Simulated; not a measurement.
# SnP (Fm-3m): a series of runs, part 2 of 2

Earlier steps stand in the parts before.

### Step 4. Band structure, SVWN5, collinear spin, random start

input.yaml

```yaml
crystal:
  lattice:
    - [0.0, 2.7793363473, 2.7793363473]
    - [2.7793363473, 0.0, 2.7793363473]
    - [2.7793363473, 2.7793363473, 0.0]
  atoms:
    - { symbol: Sn, position: [0.5, 0.5, 0.5], spin: 0.58 }
    - { symbol: P, position: [0.0, 0.0, 0.0] }
hamiltonian:
  xc: { exchange: slater, correlation: vwn5 }
  pseudopotentials: { kind: nc, accuracy: standard, xc_functional: lda }
magnetization:
  spin_polarized: true
kpoints:
  mp_grid: { grid: [8, 8, 8] }
  band_path:
    path:
      - [[0.0, 0.0, 0.0], [0.5, 0.0, 0.5], [0.5, 0.25, 0.75], [0.375, 0.375, 0.75], [0.0, 0.0, 0.0], [0.5, 0.5, 0.5], [0.625, 0.25, 0.625], [0.5, 0.25, 0.75], [0.5, 0.5, 0.5], [0.375, 0.375, 0.75]]
      - [[0.625, 0.25, 0.625], [0.5, 0.0, 0.5]]
    npoints: 14
scf:
  occupations: { method: gaussian, width: 0.05 }
  n_extra_bands: 6
output:
  forces: true
  stress: true
  eigenvalues: true
  fatbands: true
  write_density: true
  write_potential: true
  elf: true
  volumetric_format: npy
```

Potentials or basis: PseudoDojo standard (LDA files).

Launch:

```sh
$ dft run input.yaml --threads 1 --pin off --max-ram 2560MiB --backend cpu --events-out ev --progress --plain --runs-dir out
```

Wall time 29 s (1 thread of Arm Neoverse V1, shared host); peak memory 0.56 GiB.

It converged, with:

```yaml
Free_energy: -2327.8112 eV
Pressure: -3.5 GPa
Band_gap_on_the_k_mesh: none (metal or under the smearing width)
Net_moment: 0.00 μB per cell
Absolute_moment: 0.00 μB per cell
```

Levels at the corners of the path, in eV from the Fermi level:
Spin up:
| point | band 6 | band 7 | band 8 | band 9 | band 10 | band 11 | band 12 | band 13 | band 14 | band 15 |
| --- | --- | --- | --- | --- | --- | --- | --- | --- | --- | --- |
| Γ | -13.10 | -1.88 | -1.20 | -1.20 | -1.20 | 5.85 | 5.85 | 5.85 | 5.95 | 5.95 |
| X | -10.00 | -6.03 | -5.32 | -3.41 | -3.41 | 2.61 | 7.73 | 7.73 | 8.77 | 10.77 |
| W | -9.69 | -7.13 | -5.00 | -5.00 | 0.84 | 2.43 | 5.76 | 5.76 | 9.17 | 9.17 |
| K | -9.83 | -7.27 | -5.49 | -2.77 | -1.74 | 4.35 | 5.01 | 6.63 | 7.38 | 10.29 |
| Γ | -13.10 | -1.88 | -1.20 | -1.20 | -1.20 | 5.85 | 5.85 | 5.85 | 5.95 | 5.95 |
| L | -10.62 | -8.65 | -0.76 | -0.76 | 1.11 | 1.38 | 1.38 | 2.71 | 9.91 | 10.39 |
| U | -9.83 | -7.27 | -5.49 | -2.77 | -1.74 | 4.35 | 5.01 | 6.63 | 7.38 | 10.29 |
| W | -9.69 | -7.13 | -5.00 | -5.00 | 0.84 | 2.43 | 5.76 | 5.76 | 9.17 | 9.17 |
| L | -10.62 | -8.65 | -0.76 | -0.76 | 1.11 | 1.38 | 1.38 | 2.71 | 9.91 | 10.39 |
| K | -9.83 | -7.27 | -5.49 | -2.77 | -1.74 | 4.35 | 5.01 | 6.63 | 7.38 | 10.29 |
| U | -9.83 | -7.27 | -5.49 | -2.77 | -1.74 | 4.35 | 5.01 | 6.63 | 7.38 | 10.29 |
| X | -10.00 | -6.03 | -5.32 | -3.41 | -3.41 | 2.61 | 7.73 | 7.73 | 8.77 | 10.77 |
Spin down:
```
point  band 8  band 9  band 10  band 11  band 12  band 13
    Γ   -1.20   -1.20    -1.20     5.85     5.85     5.85
    X   -5.32   -3.41    -3.41     2.61     7.73     7.73
    W   -5.00   -5.00     0.84     2.43     5.76     5.76
    K   -5.49   -2.77    -1.74     4.35     5.01     6.63
    Γ   -1.20   -1.20    -1.20     5.85     5.85     5.85
    L   -0.76   -0.76     1.11     1.38     1.38     2.71
    U   -5.49   -2.77    -1.74     4.35     5.01     6.63
    W   -5.00   -5.00     0.84     2.43     5.76     5.76
    L   -0.76   -0.76     1.11     1.38     1.38     2.71
    K   -5.49   -2.77    -1.74     4.35     5.01     6.63
    U   -5.49   -2.77    -1.74     4.35     5.01     6.63
    X   -5.32   -3.41    -3.41     2.61     7.73     7.73
```

Caveat: spin-orbit coupling is left out, which moves the levels of the heavy elements; the starting moments weren't kept.

### Step 5. Density of states, PBE+D4, spin-orbit coupling, no magnetisation

input.yaml

```yaml
crystal:
  lattice: { a: 5.55867269, b: 5.55867269, c: 5.55867269, alpha: 90.0, beta: 90.0, gamma: 90.0 }
  space_group: 225
  reduce_to_primitive: true
  atoms:
    - { symbol: Sn, wyckoff: "4b", position: [0.5, 0.0, 0.0] }
    - { symbol: P, wyckoff: "4a", position: [0.0, 0.0, 0.0] }
hamiltonian:
  xc: pbe
  pseudopotentials: { kind: nc_fr, accuracy: stringent }
  dispersion: d4
magnetization:
  noncollinear: true
  spin_orbit: true
kpoints:
  mp_grid: { grid: [8, 8, 8] }
scf:
  occupations: { method: methfessel_paxton, width: 0.1 }
  n_extra_bands: 6
output:
  forces: true
  stress: true
  eigenvalues: true
  dos: { projected: false, de: 0.05, nscf_kmesh: { grid: [12, 12, 12] } }
```

Potentials or basis: PseudoDojo stringent (PBE files).

Launch:

```sh
$ dft run input.yaml --threads 1 --pin off --max-ram 2560MiB --backend cpu --events-out ev --progress --plain --runs-dir out
```

Standard output:

```text
Warning: RAYON_NUM_THREADS=1 ignored (pool sized by the plan → 1); use --threads N
crystal.space_group: 225 is read as Fm-3m: the typed cell holds Sn4P4 (Sn 4b, P 4a). Least distances (Å): Sn–Sn 3.931, Sn–P 2.779, P–P 3.931
crystal.space_group generates its sites in this order, which a site index counts, at these fractional coordinates of the primitive cell where crystal.reduce_to_primitive is true, and else of the cell that is read (crystal.supercell repeats the list replica by replica, and crystal.defects acts on that): 0: Sn [0.500000, 0.500000, 0.500000]; 1: P [0.000000, 0.000000, 0.000000];
scf.n_extra_bands = 6 over 27 filled bands (N_el = 27.0): the run solves 33 bands
Engine: dft, aarch64-unknown-linux-gnu
Pseudopotentials: kind: nc_fr
Pseudopotential: Sn, nc_fr, valence charge 22, recommended cutoff 1387.780699 eV (normal), Sn.nc_fr.paw (PseudoDojo's, or run here from an input of PseudoDojo's; its table is named by hamiltonian.pseudopotentials.accuracy)
Pseudopotential: P, nc_fr, valence charge 5, recommended cutoff 598.650497 eV (normal), P.nc_fr.paw (PseudoDojo's, or run here from an input of PseudoDojo's; its table is named by hamiltonian.pseudopotentials.accuracy)
Functional definition: PBE
  parameter kappa = 0.804
  parameter beta = 0.06672455060314922
  exchange = pbe_x(kappa = kappa, mu = beta*pi^2/3)
  correlation = pbe_c(beta = beta)
non-collinear run that drives no moment, with spin-orbit: no starting moment large enough to seed its density (crystal.atoms[].spin), no starting occupations that ask for one, no magnetisation constraint and no magnetic field, so the semilocal B_xc is pinned to zero
Crystal: 2 atoms, lattice volume = 42.939 Å³
Basis set: ecut = 1387.780699 eV, 5029 PW (Γ), exchange–correlation on 96×96×96 points (8 copies of the dense FFT grid, shifted against one another)
Bands: 33, of which v1, the nominal top of the filled ones, is band 27 counted from 1 (26 counted from 0)
Symmetry: 48 space group operations + 48 with time reversal
Magnetic group: BNS 225.117 (UNI 1619), of the structure as read, at distance tolerance 3.5e-5 Å
k-points: 29 of 512
Projection manifold: j_resolved (fully-relativistic pseudo-atomic orbitals)
Non-local potential: Sn, projectors of the file, l = 0: 2, l = 1: 4, l = 2: 4
Non-local potential: P, projectors of the file, l = 0: 2, l = 1: 4, l = 2: 4
Initial density: superposition of atomic densities (chi_scale 0.1, normalization cell, long waves kept (reshape's long-wave potential 0.00 eV rms))
Initial wavefunctions: pseudopotential atomic-orbital guess
Functional: x = pbe(κ = 0.804, μ = 0.2195149727645171), c = pbe(β = 0.06672455060314922)
SCF iter   1: F=—  HF=-6217.884703 eV  |F-HF|=—  |Δ(HF+E_count)|=         —  Δρ=2.53e-2  dr2=4.41e-1  dr2_m=0.00e0 (ungated)  ethr=3.10e-3  |M|=0.00e0 ∫|m|=0.00e0 μB  |m|>n=0.0e0 m-floor=0.0e0 τ_xc=0.0e0  β_m=0.30  ⟨swp⟩=8.7  Hψ=5138  notcnv=0  defer=5
preconditioner: auto → none  [insulator: Δε(μ)=0.080 eV  Ē_g=17.002 eV  σ=0.100 eV  W_gap=0.55  n_scr=14 (ndim 8)  ℏωp=24.7 eV  f_vac=0.000  D(μ)=1.86/eV (n_scr^D=14)  ε∞_Penn≈3.1]
SCF iter   2: F=—  HF=-6217.791601 eV  |F-HF|=—  |Δ(HF+E_count)|=   9.31e-2  S|Δr|=    0.00e0  Δρ=1.38e-2  dr2=7.13e-2  dr2_m=0.00e0 (ungated)  ethr=1.63e-3  |M|=0.00e0 ∫|m|=0.00e0 μB  |m|>n=0.0e0 m-floor=0.0e0 τ_xc=0.0e0  β_m=0.38  ⟨swp⟩=3.0  Hψ=1542  notcnv=0  defer=34
preconditioner: auto → Kerker (q_TF=auto, 2.525 Å⁻¹)  [metal: Δε(μ)=0.020 eV  Ē_g=17.220 eV  σ=0.100 eV  W_gap=0.17  n_scr=14 (ndim 8)  ℏωp=24.7 eV  f_vac=0.000  D(μ)=1.58/eV (n_scr^D=14)]
spin=Noncollinear: Kerker preconditioning applied to the charge; magnetization (m_x, m_y, m_z) channels mix plain (no charge-response kernel on spin).
SCF iter   3: F=—  HF=-6217.790455 eV  |F-HF|=—  |Δ(HF+E_count)|=   1.15e-3  S|Δr|=    0.00e0  Δρ=8.11e-3  dr2=1.80e-2  dr2_m=0.00e0 (ungated)  ethr=2.64e-4  |M|=0.00e0 ∫|m|=0.00e0 μB  |m|>n=0.0e0 m-floor=0.0e0 τ_xc=0.0e0  β_m=0.69  ⟨swp⟩=2.3  Hψ=1210  notcnv=0  defer=34
SCF iter   4: F=—  HF=-6217.793107 eV  |F-HF|=—  |Δ(HF+E_count)|=   2.65e-3  S|Δr|=    0.00e0  Δρ=1.32e-3  dr2=5.03e-4  dr2_m=0.00e0 (ungated)  ethr=6.65e-5  |M|=0.00e0 ∫|m|=0.00e0 μB  |m|>n=0.0e0 m-floor=0.0e0 τ_xc=0.0e0  β_m=0.85  ⟨swp⟩=2.0  Hψ=1145  notcnv=0  defer=34
SCF iter   5: F=—  HF=-6217.793243 eV  |F-HF|=—  |Δ(HF+E_count)|=   1.36e-4  S|Δr|=    0.00e0  Δρ=3.47e-4  dr2=5.75e-5  dr2_m=0.00e0 (ungated)  ethr=1.86e-6  |M|=0.00e0 ∫|m|=0.00e0 μB  |m|>n=0.0e0 m-floor=0.0e0 τ_xc=0.0e0  β_m=0.88  ⟨swp⟩=3.0  Hψ=1730  notcnv=0  defer=34
SCF iter   6: F=—  HF=-6217.793076 eV  |F-HF|=—  |Δ(HF+E_count)|=   1.67e-4  S|Δr|=    0.00e0  Δρ=1.57e-4  dr2=1.38e-5  dr2_m=0.00e0 (ungated)  ethr=2.13e-7  |M|=0.00e0 ∫|m|=0.00e0 μB  |m|>n=0.0e0 m-floor=0.0e0 τ_xc=0.0e0  β_m=0.94  ⟨swp⟩=2.0  Hψ=1113  notcnv=0  defer=34
SCF iter   7: F=—  HF=-6217.793082 eV  |F-HF|=—  |Δ(HF+E_count)|=   5.68e-6  S|Δr|=    0.00e0  Δρ=2.12e-5  dr2=1.82e-7  dr2_m=0.00e0 (ungated)  ethr=5.11e-8  |M|=0.00e0 ∫|m|=0.00e0 μB  |m|>n=0.0e0 m-floor=0.0e0 τ_xc=0.0e0  β_m=0.97  ⟨swp⟩=2.0  Hψ=1185  notcnv=0  defer=34
SCF iter   8: F=-6217.793082 eV  HF=-6217.793082 eV  |F-HF|=2.86e-9  |Δ(HF+E_count)|=   1.40e-8  S|Δr|=    0.00e0  Δρ=7.77e-6  dr2=1.05e-8  dr2_m=0.00e0 (ungated)  ethr=3.70e-10  |M|=0.00e0 ∫|m|=0.00e0 μB  |m|>n=0.0e0 m-floor=0.0e0 τ_xc=0.0e0  ⟨swp⟩=14.1  Hψ=5731  notcnv=0
SCF 1 converged in 8 iterations: F = -6217.793082 eV  dr2 = 1.05e-8
NSCF: frozen V_eff on 72 k-points
SCF converged after 8 iterations
Stability not checked: this state was not tested for a lower state beside it, because cold or Methfessel-Paxton smearing, or corrected tetrahedra, fill the levels in a way that the test cannot read (fill_not_monotonic; see scf.lower_state_search)
Magnetization: |M| = 0.0000 μB,  M = (+0.0000, +0.0000, +0.0000) μB
Absolute magnetization: 0.0000 μB (∫|m|)
  site 0: m = (+0.0000, +0.0000, +0.0000) μB, |m| = 0.0000 μB  (R = 1.15 Å)
  site 1: m = (+0.0000, +0.0000, +0.0000) μB, |m| = 0.0000 μB  (R = 1.15 Å)
Free energy (F): -6217.793082 eV
Harris-Foulkes:  -6217.793082 eV  (|F-HF|=2.86e-9)
Internal energy: -6217.791432 eV  (E = F + TS)
E sigma→0 (E₀):  -6217.792669 eV
Entropy (-TS):   -0.001649 eV (-0.825 meV/atom)
Fermi energy:    11.707419 eV
Step filling:    the computed levels leave a gap of 0.0270 eV = 0.3 smearing widths at the electron count; against every level under it full and every level over it empty, smearing changes F+E_penalty+E_count by -1.356 meV and its σ→0 estimate by -0.944 meV
--- Per-component energies (eV) ---
  E_band       = -720.093330
  E_kinetic    = 2164.233138
  E_local      = -6232.236938  (includes V_loc(G=0)·N_el)
  E_nonlocal   = -136.051325
  E_hartree    = 2111.608588
  E_xc         = -791.250772
  E_vxc        = -739.260470  (∫ρ·V_xc dr)
  E_ewald      = -3333.220767
  E_disp       = -0.873356  (pairwise vdW)
  E_smearing   = -0.001649  (= −TS)
  E_closure    = -0.000000  (closes the sum)
  Σ components = -6217.793082   (vs F -6217.793082, Δ=0.00e0)
--- Forces (eV/Å), atoms counted from 1 ---
  atom   1  Sn    -0.00000000     0.00000000     0.00000000
  atom   2  P      0.00000000     0.00000000    -0.00000000
  max |Σ_I F_I| component: 1.50e-24 eV/Å
--- Stress (GPa, compression-positive) ---
       -1.720970       0.000000      -0.000000
        0.000000      -1.720970      -0.000000
       -0.000000      -0.000000      -1.720970
  P = ⅓ Tr σ = -1.7210 GPa (-17.210 kbar)
--- Band table (eV; the first three rows and the last of 29) ---
  k-point 0: bands = ["-117.7905", "-117.7905", "-78.8452", "-78.8452", "-71.2810", "-71.2810", "-71.2810", "-71.2810", "-10.4691", "-10.4691", "-10.4691", "-10.4691", "-9.4353", "-9.4353", "-9.4353", "-9.4353", "-9.4320", "-9.4320", "-1.4690", "-1.4690", "9.9234", "9.9234", "10.2535", "10.2535", "10.4752", "10.4752", "10.4752", "10.4752", "17.1999", "17.1999", "17.4353", "17.4353", "17.4353"]
  k-point 1: bands = ["-117.7905", "-117.7905", "-78.8452", "-78.8452", "-71.2811", "-71.2811", "-71.2810", "-71.2810", "-10.4692", "-10.4692", "-10.4670", "-10.4670", "-9.4374", "-9.4374", "-9.4327", "-9.4327", "-9.4292", "-9.4292", "-1.2652", "-1.2652", "8.1210", "8.1210", "10.3474", "10.3474", "10.4877", "10.4877", "11.8164", "11.8164", "16.0271", "16.0271", "16.4512", "16.4512", "16.5136"]
  k-point 2: bands = ["-117.7905", "-117.7905", "-78.8452", "-78.8452", "-71.2811", "-71.2811", "-71.2810", "-71.2810", "-10.4696", "-10.4696", "-10.4621", "-10.4621", "-9.4427", "-9.4427", "-9.4265", "-9.4265", "-9.4221", "-9.4221", "-0.6667", "-0.6667", "6.0279", "6.0279", "10.4503", "10.4503", "10.5603", "10.5603", "12.6635", "12.6635", "14.5434", "14.5434", "14.9123", "14.9123", "15.3376"]
  k-point 28: bands = ["-117.7905", "-117.7905", "-78.8452", "-78.8452", "-71.2812", "-71.2812", "-71.2812", "-71.2812", "-10.4655", "-10.4655", "-10.4605", "-10.4605", "-9.4483", "-9.4483", "-9.4275", "-9.4275", "-9.4045", "-9.4045", "1.8849", "1.8849", "4.6373", "4.6373", "6.5681", "6.5681", "6.6920", "6.6920", "12.4886", "12.4886", "14.1419", "14.1419", "17.3755", "17.3755", "17.3944"]
```

It took 1.7 min on 1 thread of Arm Neoverse V1, shared host; peak memory 0.8 GiB.

What came out:

| Quantity | Value |
| --- | --- |
| Free energy | -6217.7931 eV |
| Pressure | -1.7 GPa |
| Band gap on the k mesh | none (metal or under the smearing width) |
| Density of states at the Fermi level | 0.78 states/eV per cell |

States per cell in windows of 1 eV (zero at the Fermi level; states under -8 eV left out):
```tsv
from (eV)	total
-8.0	0.88
-7.0	0.57
-6.0	0.53
-5.0	0.73
-4.0	1.14
-3.0	1.18
-2.0	1.20
-1.0	0.60
0.0	0.86
1.0	0.47
2.0	1.16
3.0	1.28
4.0	1.18
5.0	0.61
6.0	0.32
7.0	0.08
```

Caveat: pairwise dispersion overbinds metals, which lowers pressure and volume.

### Step 6. Density of states, PBE+D4, spin-orbit coupling, no magnetisation

input.yaml

```yaml
crystal:
  lattice:
    - [0.0, 2.7793363473, 2.7793363473]
    - [2.7793363473, 0.0, 2.7793363473]
    - [2.7793363473, 2.7793363473, 0.0]
  atoms:
    - { symbol: Sn, position: [0.5, 0.5, 0.5] }
    - { symbol: P, position: [0.0, 0.0, 0.0] }
hamiltonian:
  xc: pbe
  pseudopotentials: { kind: nc_fr, accuracy: stringent }
  dispersion: d4
magnetization:
  noncollinear: true
  spin_orbit: true
kpoints:
  mp_grid: { grid: [8, 8, 8] }
scf:
  occupations: { method: methfessel_paxton, width: 0.1 }
  n_extra_bands: 6
output:
  forces: true
  stress: true
  eigenvalues: true
  dos: { projected: false, de: 0.05, nscf_kmesh: { grid: [12, 12, 12] } }
```

Potentials or basis: PseudoDojo stringent (PBE files).

Launch:

```sh
$ dft run input.yaml --threads 1 --pin off --max-ram 2560MiB --backend cpu --events-out ev --progress --plain --runs-dir out
```

It took 1.9 min on 1 thread of Arm Neoverse V1, shared host; peak memory 0.8 GiB.

The run converged. Its results:

- Free energy: -6217.7931 eV
- Pressure: -1.7 GPa
- Band gap on the k mesh: none (metal or under the smearing width)
- Density of states at the Fermi level: 0.78 states/eV per cell

Levels at points of the mesh, in eV from the Fermi level:
| k point | band 23 | band 24 | band 25 | band 26 | band 27 | band 28 | band 29 | band 30 |
| --- | --- | --- | --- | --- | --- | --- | --- | --- |
| (0.00, 0.00, 0.00) | -1.45 | -1.45 | -1.23 | -1.23 | -1.23 | -1.23 | 5.49 | 5.49 |
| (0.00, 0.00, -0.50) | -0.89 | -0.89 | -0.87 | -0.87 | 0.93 | 0.93 | 1.33 | 1.33 |
| (0.00, -0.50, -0.50) | -5.23 | -5.23 | -3.58 | -3.58 | -3.41 | -3.41 | 2.53 | 2.53 |

States per cell in windows of 1 eV (zero at the Fermi level; states under -8 eV left out):
| from (eV) | total |
| --- | --- |
| -8.0 | 0.88 |
| -7.0 | 0.57 |
| -6.0 | 0.53 |
| -5.0 | 0.73 |
| -4.0 | 1.14 |
| -3.0 | 1.18 |
| -2.0 | 1.20 |
| -1.0 | 0.60 |
| 0.0 | 0.86 |
| 1.0 | 0.47 |
| 2.0 | 1.16 |
| 3.0 | 1.28 |
| 4.0 | 1.18 |
| 5.0 | 0.61 |
| 6.0 | 0.32 |
| 7.0 | 0.08 |

Caveat: pairwise dispersion overbinds metals, which lowers pressure and volume.

### Step 7. Overview

| task | level | potentials or basis | spin | cell | k mesh | cutoff (eV) | smearing | points for each segment of the path | gap on the mesh (eV) | pressure (GPa) |
| --- | --- | --- | --- | --- | --- | --- | --- | --- | --- | --- |
| ladder of functionals | LDA | PseudoDojo stringent (LDA files) | off | cell strained at random at fixed volume | 7 × 6 × 6 | 1388 | methfessel-paxton 0.05 eV | - | none | -3.6 |
| band structure | SVWN5 | PseudoDojo standard (LDA files) | collinear, random start | as given | 8 × 8 × 8 | 980 | gaussian 0.05 eV | 14 | none | -3.5 |
| density of states | PBE+D4 | PseudoDojo stringent (PBE files) | SOC, no magnetisation | as given | 8 × 8 × 8 | 1388 | methfessel-paxton 0.1 eV | - | none | -1.7 |

Caveats: spin-orbit coupling is left out, which moves the levels of the heavy elements (some runs); the starting moments weren't kept (some runs); pairwise dispersion overbinds metals, which lowers pressure and volume (some runs).

Absolute energies hang on the potentials; compare differences alone.
